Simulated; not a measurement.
**Ag$_{2}$PdO$_{2}$: relaxation**

The input file (plane waves):

```yaml
crystal:
  lattice:
    - [0.0, 2.991829, 0.0]
    - [4.53069, 0.0, 0.0]
    - [2.265345, 1.495914, -4.922179]
  atoms:
    - { symbol: Pd, position: [0.0, 0.0, 0.0] }
    - { symbol: O, position: [0.3627, 0.8627, 0.2746] }
    - { symbol: O, position: [0.6373, 0.1373, 0.7254] }
    - { symbol: Ag, position: [0.35758, 0.35758, 0.28484] }
    - { symbol: Ag, position: [0.64242, 0.64242, 0.71516] }
  symmetry: { tolerance: 0.0003 }
kpoints:
  mp_grid: { grid: [6, 6, 6], shift: [0, 0, 0] }
magnetization:
  noncollinear: true
  spin_orbit: true
scf:
  occupations: { method: fermi_dirac }
  lower_state_search: "off"
hamiltonian:
  pseudopotentials: { kind: paw_fr }
  xc: pbe
basis:
  ecutwfc: 420
  fft_grid_basis: typed
relax:
  max_steps: 40
  cell: { p_target: 0.0 }
output:
  forces: true
  stress: true
  eigenvalues: true
  bader: true
  populations: true
  elf: true
  write_potential: true
  volumetric_format: npy
  dos:
    e_range: [-12, 8]
    de: 0.05
    projected: { site_lists: { Ag: [Ag], O: [O], Pd: [Pd] } }
    method: { smearing: { sigma: 0.1, scheme: gaussian } }
checkpoint:
  read: saved_state
```

The command:

```bash
dft run input.yaml --threads 2 --pin off --max-ram 3584MiB --backend cpu --events-out ev --progress --plain --runs-dir out
```

Origin of the cell: a database entry, scaled a little.

The smearing width isn't typed, so it takes its default of 0.1 eV.

The saved state is a converged single point of the same cell.

Steps («new basis» is an SCF on plane waves selected anew at the same cell):

```json
{"step": "1", "ΔF (meV/atom)": "0.0", "max force component (eV/Å)": "0.619", "P (GPa)": "8.59", "volume (Å³)": "66.72", "SCF iterations": "8", "step was": "accepted"}
{"step": "2", "ΔF (meV/atom)": "-18.1", "max force component (eV/Å)": "0.196", "P (GPa)": "-0.20", "volume (Å³)": "71.49", "SCF iterations": "8", "step was": "accepted"}
{"step": "3", "ΔF (meV/atom)": "-19.2", "max force component (eV/Å)": "0.100", "P (GPa)": "0.03", "volume (Å³)": "71.09", "SCF iterations": "7", "step was": "accepted"}
{"step": "4", "ΔF (meV/atom)": "-19.6", "max force component (eV/Å)": "0.008", "P (GPa)": "-0.05", "volume (Å³)": "70.92", "SCF iterations": "7", "step was": "accepted"}
{"step": "5", "ΔF (meV/atom)": "-19.6", "max force component (eV/Å)": "0.002", "P (GPa)": "-0.01", "volume (Å³)": "70.94", "SCF iterations": "6", "step was": "accepted"}
{"step": "6", "ΔF (meV/atom)": "-22.5", "max force component (eV/Å)": "0.003", "P (GPa)": "0.28", "volume (Å³)": "70.94", "SCF iterations": "8", "step was": "new basis"}
{"step": "7", "ΔF (meV/atom)": "-22.5", "max force component (eV/Å)": "0.004", "P (GPa)": "0.01", "volume (Å³)": "71.28", "SCF iterations": "6", "step was": "accepted"}
{"step": "8", "ΔF (meV/atom)": "-22.7", "max force component (eV/Å)": "0.004", "P (GPa)": "0.01", "volume (Å³)": "71.28", "SCF iterations": "7", "step was": "new basis"}
```

Before:

Space group Immm (No. 71); the run's cell has a = 2.992 Å, b = 4.531 Å, c = 5.621 Å, α = 66.23°, β = 74.57°, γ = 90.00°. Shortest distances: O–Pd 2.02 Å, Ag–O 2.27 Å, O–O 2.70 Å, Ag–Ag 2.80 Å, Pd–Pd 2.99 Å, Ag–Pd 3.06 Å.

After:

Space group Immm (No. 71); the run's cell has a = 3.043 Å, b = 4.571 Å, c = 5.814 Å, α = 66.85°, β = 74.83°, γ = 90.00°. Shortest distances: O–Pd 2.06 Å, Ag–O 2.29 Å, O–O 2.78 Å, Ag–Ag 2.87 Å, Pd–Pd 3.04 Å, Ag–Pd 3.10 Å.

```xyz
5
Lattice="0.0000 3.0426 0.0000 4.5713 0.0000 0.0000 2.2856 1.5213 -5.1250" Properties=species:S:1:pos:R:3 pbc="T T T"
Pd    0.0000    0.0000    0.0000
O     4.5713    1.5213   -1.3898
O     2.2856    3.0426   -3.7352
Ag    2.2856    1.5213   -1.4363
Ag    4.5713    3.0426   -3.6887
```

```
Free energy lowered by                                                                 : 22.7 meV/atom
Volume change                                                                          : 6.84 %
Final pressure                                                                         : 0.01 GPa
Relaxation steps listed                                                                : 8
Formation energy (elements under the same functional, gases as molecules, uncorrected) : -0.188 eV/atom
Gap on the mesh                                                                        : none (metal)
```

Caveats: the k mesh is coarse if the cell is a metal; the relaxation held the start's symmetry, so the end may be a saddle point.

The run took 290 s of wall time on 2 CPU thread(s) of a shared host, from a saved density.
